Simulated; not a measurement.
# EuZn2Sb2 (P-3m1): other levels of theory at one geometry

The task here is to estimate one member of a computed series from the others.

Program: an electronic-structure code. Level of theory: DFT at several levels, plane waves, PAW. These are calculated values, not measurements.

1 further run of the same task is left out (it didn't finish). Runs told in other sessions of the task aren't counted.

## The starting structure

It takes space group P-3m1 (No. 164, trigonal). Conventional cell: a = 4.559 Å, b = 4.559 Å, c = 7.592 Å, α = 90.00°, β = 90.00°, γ = 120.00°. Around Eu (site symmetry -3m) lie 6 Sb at 3.32 Å and 6 Zn at 3.81 Å. Around Sb (site symmetry 3m) lie 4 Zn at 2.73 to 2.81 Å and 3 Eu at 3.32 Å. Around Zn (site symmetry 3m) lie 4 Sb at 2.73 to 2.81 Å.

Structure file:

```xyz
5
Lattice="4.5591 0.0000 0.0000 -2.2796 3.9483 0.0000 0.0000 0.0000 7.5915" Properties=species:S:1:pos:R:3 pbc="T T T"
Eu    0.0000    0.0000    0.0000
Sb    2.2796    1.3161    5.5655
Sb    0.0000    2.6322    2.0260
Zn    2.2796    1.3161    2.7573
Zn    0.0000    2.6322    4.8342
```

An earlier run at PBE+U (U_eff = 6 eV on Eu 4f) left this cell at 27.331 Å³/atom and -0.01 GPa (6×6×4 mesh), metallic, spin moments in the atoms' spheres Eu 6.94 μB.

Levels to run: PBE+U with U = 7 eV on Eu 4f; PBE+U with U = 5 eV on Eu 4f; PBE+U with U = 1 eV on Eu 4f; PBE+U+SOC with U = 6 eV on Eu 4f, moments along [001]; HSE06; PBE+U+SOC with U = 6 eV on Eu 4f, moments along [111]. Hardware: 4 threads of Arm Neoverse V1, shared host.

The first run:

The input, input.yaml:

```yaml
crystal:
  lattice:
    - [4.5591360159, 0.0, 0.0]
    - [-2.279568008, 3.9483276091, 0.0]
    - [0.0, 0.0, 7.591510148]
  atoms:
    - { symbol: Eu, position: [0.0, 0.0, 0.0], spin: 7.63 }
    - { symbol: Sb, position: [0.6666666667, 0.3333333333, 0.7331207626] }
    - { symbol: Sb, position: [0.3333333333, 0.6666666667, 0.2668792374] }
    - { symbol: Zn, position: [0.6666666667, 0.3333333333, 0.36321476] }
    - { symbol: Zn, position: [0.3333333333, 0.6666666667, 0.63678524] }
basis:
  ecutwfc: 420
  ecutrho_ratio: 4
kpoints:
  mp_grid: { grid: [6, 6, 4] }
hamiltonian:
  xc: pbe
  hubbard: { sites: [{ species: Eu, l: f, u_eff: 7.0 }] }
scf:
  occupations: { method: gaussian, width: 0.05 }
  lower_state_search: "off"
output:
  forces: true
  stress: true
  eigenvalues: true
  populations: true
  hubbard: { sites: [{ species: Eu, l: f }] }
  dos: { projected: true, de: 0.02 }
magnetization:
  spin_polarized: true
checkpoint:
  read: start.run
  write: ck
  compress: false
  write_wavefunctions: false
  write_every: 100000
```

start.run holds the state of a PBE+U run on this cell.

The run is started by

```
$ dft run input.yaml --threads 4 --pin off --max-ram 7168MiB --backend cpu --events-out ev --progress --plain --runs-dir out
```

Steps of the session up to this table: PBE+U with U = 7 eV on Eu 4f; PBE+U with U = 5 eV on Eu 4f; PBE+U with U = 1 eV on Eu 4f; Seeding on a coarse mesh: PBE+U+SOC with U = 6 eV on Eu 4f, moments along [001]; PBE+U+SOC with U = 6 eV on Eu 4f, moments along [001]; HSE06; Seeding on a coarse mesh: PBE+U+SOC with U = 6 eV on Eu 4f, moments along [111]; PBE+U+SOC with U = 6 eV on Eu 4f, moments along [111].

One table of the session follows, with a row left open; its other results are not shown here.

| level | pressure (GPa) | largest spin moment (μB) |
| --- | --- | --- |
| PBE+U with U = 6 eV on Eu 4f | 0.0 | 6.94 |
| PBE+U with U = 1 eV on Eu 4f | ? | ? |
| PBE+U with U = 5 eV on Eu 4f | -0.1 | 6.93 |
| PBE+U with U = 7 eV on Eu 4f | 0.0 | 6.94 |
| PBE+U+SOC with U = 6 eV on Eu 4f, moments along [001] | 0.0 | 6.90 |
| PBE+U+SOC with U = 6 eV on Eu 4f, moments along [111] | 0.0 | 6.90 |
| HSE06 | -0.6 | 6.96 |

Estimate the missing values for PBE+U with U = 1 eV on Eu 4f.

**Answer.** pressure (GPa): -0.4; largest spin moment (μB): 6.88. In the column «pressure (GPa)» it lies between HSE06 (-0.6) and PBE+U with U = 5 eV on Eu 4f (-0.1).

The pressure runs from -0.6 GPa (HSE06) to 0.0 GPa (PBE+U with U = 7 eV on Eu 4f); a negative pressure means that level wants a smaller cell, a positive one a larger cell. The runs with HSE06 read the same PAW datasets as PBE, not ones made for them. Runs that start from the base's state can stay on it, so another U may have a lower state that wasn't reached. Total energies of different levels have different zeros and can't be compared.

To keep in mind: Warnings in the runs' records: filled band counts differ across k points, stress scf threshold loose, stability check not made, stress exchange threshold loose.

Run times: 9 timed runs behind this (inputs of 5 atoms) needed 9.1 s to 7 min of wall time each (median 57 s), on 4 threads of Arm Neoverse V1. Of these: PBE+U single point (3 runs), 9.1 to 11 s each; PBE+U single point with spin-orbit coupling (4 runs), 43 s to 7 min each; HSE06 single point, 4.8 min. The times give a sense of scale, and aren't a controlled comparison. The machines were shared, so the times are rough. The program was a development build.
